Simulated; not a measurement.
## Two runs on Sb

The geometry is COD entry 9013010, unchecked; take it as a test cell.

First run: DFT, r2SCAN, all-electron LAPW, scalar-relativistic.

Command: `dft run input.yaml --threads 1 --pin off --max-ram 2048MiB --backend cpu --events-out ev --progress --plain --runs-dir out` The run took 110 s on 1 thread of AMD EPYC 7R43 64-Core Processor (Zen 3), on a shared host, peak memory 0.85 GiB.

```yaml
crystal:
  lattice:
    - [-1.505, 1.505, 2.48]
    - [1.505, -1.505, 2.48]
    - [1.505, 1.505, -2.48]
  atoms:
    - { symbol: Sb, position: [0.0, 0.0, 0.0] }
kpoints:
  mp_grid: { grid: [19, 19, 19] }
  band_path:
    path:
      - [0.0, 0.0, 0.0]
      - [0.0, 0.0, 0.5]
      - [0.25, 0.25, 0.25]
      - [0.0, 0.5, 0.0]
      - [0.0, 0.0, 0.0]
      - [0.5, 0.5, -0.5]
      - [0.3420681988, 0.6579318012, -0.3420681988]
      - [-0.3420681988, 0.3420681988, 0.3420681988]
      - [0.0, 0.0, 0.0]
    npoints: 5
scf:
  occupations: { method: fermi_dirac, width: 0.05 }
hamiltonian:
  xc: r2scan
  pseudopotentials: { kind: all_electron, lapw: { basis_error: 0.00025 } }
output:
  forces: true
  stress: true
  eigenvalues: true
```

Result: converged; pressure 18.58 GPa; 9 SCF iterations.

No spin–orbit coupling, which matters for the heavy atoms here.

The input is then changed:

```diff
@@ -21,5 +21,5 @@
     npoints: 5
 scf:
-  occupations: { method: fermi_dirac, width: 0.05 }
+  occupations: { method: gaussian, width: 0.2 }
 hamiltonian:
   xc: r2scan
```

Task: What does the second run give?

Result: It converged; energy at zero smearing +0.3 meV/atom from the first run; pressure 18.61 GPa; 9 SCF iterations.

The results part of its log:

```
SCF 2 converged in 2 iterations: F = -176391.760164 eV  dr2 = 3.48e-8
the run goes on from the SCF that solved its state again
NSCF: frozen V_eff on 41 k-points
SCF converged after 9 iterations
Free energy (F): -176391.760164 eV
Harris-Foulkes:  -176391.760164 eV  (|F-HF|=1.89e-7)
Internal energy: -176391.749503 eV  (E = F + TS)
E sigma→0 (E₀):  -176391.754833 eV
Entropy (-TS):   -0.010660 eV (-10.660 meV/atom)
Fermi energy:    18.422926 eV
--- Per-component energies (eV) ---
  E_band       = -810.545790
  E_kinetic    = 185889.581600
  E_xc         = -4670.498116
  E_electrostatic = -357610.832987  (all electrons and nuclei)
  E_smearing   = -0.010660  (= −TS)
  E_closure    = 0.000000  (closes the sum)
  Σ components = -176391.760164   (vs F -176391.760164, Δ=0.00e0)
  Basis errors (estimates in eV, not in F): energy 2.2e-4 per atom: plane waves 2.1e-4 (1.5e-4 summed), levels above the bands 0.0e0, relativity 1.6e-7, radial functions 1.1e-5, core shells 2.1e-9; eigenvalues (radial functions only) 1.9e-4; not estimated: angular momenta, meshes, grids; target (lapw.basis_error) 2.5e-4; muffin-tin radii Sb 1.505 Å
--- Forces (eV/Å), atoms counted from 1 ---
  atom   1  Sb     0.00000000     0.00000000     0.00000000
  max |Σ_I F_I| component: 3.94e-31 eV/Å
--- Stress (GPa, compression-positive) ---
       18.810018       0.000000      -0.000000
        0.000000      18.810018      -0.000000
       -0.000000      -0.000000      18.204675
  P = ⅓ Tr σ = 18.6082 GPa (186.082 kbar)
--- Band table (eV; the first three rows and the last of 550) ---
  k-point 0: bands = ["-130.1200", "-82.0084", "-81.9928", "-81.9928", "-12.0998", "-11.9962", "-11.9686", "-11.9686", "-11.8761", "3.1316", "25.2481", "25.5262", "25.5262", "29.3885", "29.6870", "30.9075"]
  k-point 1: bands = ["-130.1200", "-82.0084", "-81.9930", "-81.9930", "-12.0910", "-11.9931", "-11.9715", "-11.9663", "-11.8793", "3.2327", "24.8441", "24.8823", "25.1781", "28.5005", "30.4952", "30.5275"]
  k-point 2: bands = ["-130.1199", "-82.0085", "-81.9935", "-81.9934", "-12.0657", "-11.9843", "-11.9799", "-11.9597", "-11.8886", "3.5361", "23.5228", "23.9992", "24.3141", "27.2827", "30.5687", "32.1922"]
  k-point 549: bands = ["-130.1198", "-82.0115", "-81.9939", "-81.9938", "-12.1460", "-12.0390", "-11.8483", "-11.8458", "-11.8444", "8.8771", "11.2413", "19.7965", "20.5052", "24.7412", "25.7885", "40.9756"]
```
